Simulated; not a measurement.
A 7-atom cell of Al2ZnSe4 (I-4) from a materials database, relaxed with r2SCAN. The symmetry is I-4 (No. 82, tetragonal); conventional cell a = 5.573 Å, c = 10.901 Å, 24.18 Å³ an atom. Al has 4 Se at 2.40 Å; Zn has 4 Se at 2.47 Å; Se has 2 Al at 2.40 Å and 1 Zn at 2.47 Å.

```cif
data_structure
_symmetry_space_group_name_H-M 'I-4'
_symmetry_Int_Tables_number 82
_cell_length_a 5.5726
_cell_length_b 5.5726
_cell_length_c 10.9013
_cell_angle_alpha 90.000
_cell_angle_beta 90.000
_cell_angle_gamma 90.000
_cell_volume 338.53
loop_
_atom_site_label
_atom_site_type_symbol
_atom_site_symmetry_multiplicity
_atom_site_Wyckoff_symbol
_atom_site_fract_x
_atom_site_fract_y
_atom_site_fract_z
_atom_site_occupancy
Al1 Al 2 d 0.50000 0.00000 0.25000 1
Al2 Al 2 b 0.50000 0.50000 0.00000 1
Zn1 Zn 2 a 0.00000 0.00000 0.00000 1
Se1 Se 8 g 0.75122 0.26143 0.13129 1
```

4 runs of the program on this cell differ in the functional (and in the settings that go with it). Levels are in eV from each run's valence top; v1 is the last filled band, c1 the first empty one.

Run A, mean stress 0.0 GPa (compression positive):

| point | v4 | v3 | v2 | v1 | c1 | c2 |
| --- | --- | --- | --- | --- | --- | --- |
| Γ | -1.60 | -0.02 | 0.00 | 0.00 | 2.87 | 3.27 |
| X | -0.93 | -0.38 | -0.35 | -0.05 | 3.29 | 4.19 |
| P | -0.90 | -0.77 | -0.35 | -0.18 | 3.92 | 4.29 |

Run B, mean stress +0.2 GPa (compression positive):

| point | v4 | v3 | v2 | v1 | c1 | c2 |
| --- | --- | --- | --- | --- | --- | --- |
| Γ | -1.72 | -0.02 | 0.00 | 0.00 | 3.95 | 4.39 |
| X | -0.97 | -0.42 | -0.41 | -0.10 | 4.45 | 5.31 |
| P | -0.96 | -0.84 | -0.40 | -0.24 | 5.18 | 5.44 |

Run C, mean stress -0.3 GPa (compression positive):

| point | v4 | v3 | v2 | v1 | c1 | c2 |
| --- | --- | --- | --- | --- | --- | --- |
| Γ | -1.66 | -0.02 | 0.00 | 0.00 | 3.44 | 3.81 |
| X | -0.95 | -0.40 | -0.37 | -0.07 | 3.89 | 4.77 |
| P | -0.93 | -0.80 | -0.37 | -0.20 | 4.55 | 4.88 |

Run D, mean stress -2.3 GPa (compression positive):

| point | v4 | v3 | v2 | v1 | c1 | c2 |
| --- | --- | --- | --- | --- | --- | --- |
| Γ | -1.60 | -0.02 | 0.00 | 0.00 | 2.05 | 2.73 |
| X | -0.92 | -0.38 | -0.35 | -0.06 | 2.56 | 3.47 |
| P | -0.90 | -0.80 | -0.36 | -0.20 | 3.23 | 3.59 |

Q: Match the runs to LDA, r2SCAN, r2SCANh, PBE0.

A: A is r2SCAN, B is PBE0, C is r2SCANh, D is LDA. In order of the gap: LDA 2.05, r2SCAN 2.87, r2SCANh 3.44, PBE0 3.95 eV.

No spin polarisation and no zero-point or thermal motion.

Spin-orbit coupling is left out.

The program warns that its thresholds are loose for a hybrid's stress.

The meshes of the hybrids are coarse, so their gaps aren't converged to the digits shown.

Wall-clock times with 7 atoms in the input: LDA single point, 18 s on 2 threads; PBE band structure, 30 s on 2 threads; r2SCAN single point, 34 s on 2 threads; PBE relaxation, 60 s on 2 threads; r2SCANh single point, 2 min on one NVIDIA H100 GPU, with 2 threads; r2SCAN relaxation, 2.3 min on 2 threads; PBE0 single point, 4.4 min on one NVIDIA H100 GPU, with 2 threads. They ran on 2 threads of AMD EPYC 7R13 (Zen 3), plus one NVIDIA H100 GPU for 2 of the runs. Each time covers all that its run computed. The hosts were shared with other jobs. The program was a development build.
